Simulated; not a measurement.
From LaTe to BaTe

```
La Te
1.0
     0.00000    3.15073    3.15073
     3.15073    0.00000    3.15073
     3.15073    3.15073    0.00000
La Te
1 1
Direct
  0.00000 0.00000 0.00000
  0.50000 0.50000 0.50000
```

All energies were calculated with an electronic-structure code (PBEsol; 420 eV; 9×9×9 Γ-centred mesh; fermi-dirac occupations of width 0.100 eV). Spin: none. Single points at fixed atoms.

Now every La is replaced by Ba on the same fractional sites, and the cell goes from 31.28 to 42.67 Å³ an atom (a = 4.942 Å, b = 4.942 Å, c = 4.942 Å, α = 60.00°, β = 60.00°, γ = 60.00°; 6×6×6 Γ-centred mesh, fermi-dirac occupations of width 0.100 eV).

Give the results for both cells and read them.

The runs give:

```json
{"quantity": "gap on the mesh (eV)", "LaTe": "–", "BaTe": "1.51"}
{"quantity": "pressure (GPa)", "LaTe": "2.9", "BaTe": "-0.6"}
{"quantity": "formation energy (eV/atom)", "LaTe": "-1.594", "BaTe": "-1.792"}
```

Mean Bader charges in e: La +1.34 becomes Ba +1.33; Te -1.34 → -1.33. Ba is less electronegative than La (Pauling 0.89 against 1.10), and the charges barely move. BaTe is gapped on its mesh (1.51 eV), while LaTe shows no clear gap. At these unrelaxed cells the formation energy of BaTe is the lower, by 0.20 eV an atom.

Origins: LaTe, a known structure type with other elements put in, at an estimated volume; BaTe, a database entry at a slightly scaled volume. An invented cell need not be a known compound.

Caveats: atoms and cells are not relaxed; no spin-orbit coupling, which can shift gaps by tenths of an eV; pressure is positive in compression; a dash marks a value that doesn't apply or isn't given.

Of two timed runs behind this (inputs of 2 atoms), the shorter took 9.9 s of wall time and the longer 10 s, on one thread (processor not recorded). The program was a development build.
